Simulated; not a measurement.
TiRh₃ (space group Pm-3m) relaxed with several functionals (plane waves to 420 eV, scalar-relativistic PAW, no spin-orbit coupling, symmetry kept). The database cell has 13.96 Å³/atom; its temperature or method isn't stated, so the comparison with it is no error of the functional. No moments.

| functional | conventional cell | V (Å³/atom) | against the database cell (%) | gap on mesh (eV) | largest moment (μB) |
| --- | --- | --- | --- | --- | --- |
| PBE | a = 3.848 Å, b = 3.848 Å, c = 3.848 Å, α = 90.00°, β = 90.00°, γ = 90.00° | 14.25 | 2.1 | 0.00 | 0.00 |
| LDA | a = 3.771 Å, b = 3.771 Å, c = 3.771 Å, α = 90.00°, β = 90.00°, γ = 90.00° | 13.40 | -4.0 | 0.00 | 0.00 |
| PBE+D3(BJ) | a = 3.807 Å, b = 3.807 Å, c = 3.807 Å, α = 90.00°, β = 90.00°, γ = 90.00° | 13.79 | -1.2 | 0.00 | 0.00 |

Spin polarisation was left out, and a magnetic state may lie lower.

Timing: 3 of the runs behind this (inputs of 4 atoms) needed 26 to 31 s of wall time each, on one thread of Intel Xeon Platinum 8559C (Emerald Rapids), where recorded. Some hosts were shared, so the times are rough. The program was a development build.
